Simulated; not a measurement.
# Zone-centre phonons of BaNbNO₂: input and output

Theory: DFT PBEsol, scalar-relativistic, plane waves, PAW.

Launched with:
```bash
dft run input.yaml --threads 2 --pin off --max-ram 6144MiB --backend cpu --events-out ev --progress --plain --runs-dir out
```

Input (bare energies are in eV):
```yaml
crystal:
  lattice:
    - [4.0856685689, 0.0, 0.0]
    - [0.0, 4.0856685689, 0.0]
    - [0.0, 0.0, 4.087104422]
  atoms:
    - { symbol: Ba, position: [0.0, 0.0, 0.0] }
    - { symbol: Nb, position: [0.5, 0.5, 0.5] }
    - { symbol: "N", position: [0.5, 0.5, 0.0] }
    - { symbol: O, position: [0.0, 0.5, 0.5] }
    - { symbol: O, position: [0.5, 0.0, 0.5] }
basis:
  ecutwfc: 420
kpoints:
  mp_grid: { grid: [10, 10, 10] }
hamiltonian:
  xc: pbesol
scf:
  occupations: { method: fermi_dirac, width: 0.15 }
output:
  eigenvalues: true
phonons:
  method: dfpt
  eigenvectors: true
```

Results section of the output:
```
--- Phonons (Γ-DFPT): 9 representative perturbations + reference, on 216 of 1000 k-points (Σ response iterations 27) ---
  k mesh reduced under 8 symmetry operations, with k and −k counted as one. Each operation leaves every solved displacement unchanged or reverses it
  ASR residual: 5.440e-4 → 0.000e0 eV/Å²; symmetrization residual: 3.703e-6 eV/Å²
  ASR residual per site (eV/Å²): 1.92e-5 5.44e-4 1.14e-4 6.78e-5 6.78e-5
  Γ frequencies (cm⁻¹): -363.95 -262.29 -262.29 0.00 0.00 0.00 135.45 135.45 144.86 213.92 213.92 272.86 470.39 501.69 501.69
  non-analytic LO–TO correction: not included (Born effective charges unavailable; polar crystals: no LO–TO splitting at Γ)
```

It took 3.3 min on 2 threads of Intel(R) Xeon(R) Processor @ 2.70GHz, on a shared host, peak memory 1.5 GiB.

Without a gap, frequencies and elastic constants depend on the k mesh and the smearing, soft modes and shear constants most. Spin–orbit coupling is left out, which matters for heavy elements. A semilocal functional can close a gap that the real compound has.

Negative frequencies stand for imaginary ones: the cell is unstable against these modes.

The bands only touch here, so at this level the crystal is a zero-gap semiconductor or semimetal, not an ordinary metal; spin–orbit coupling, left out, can open or move such a gap.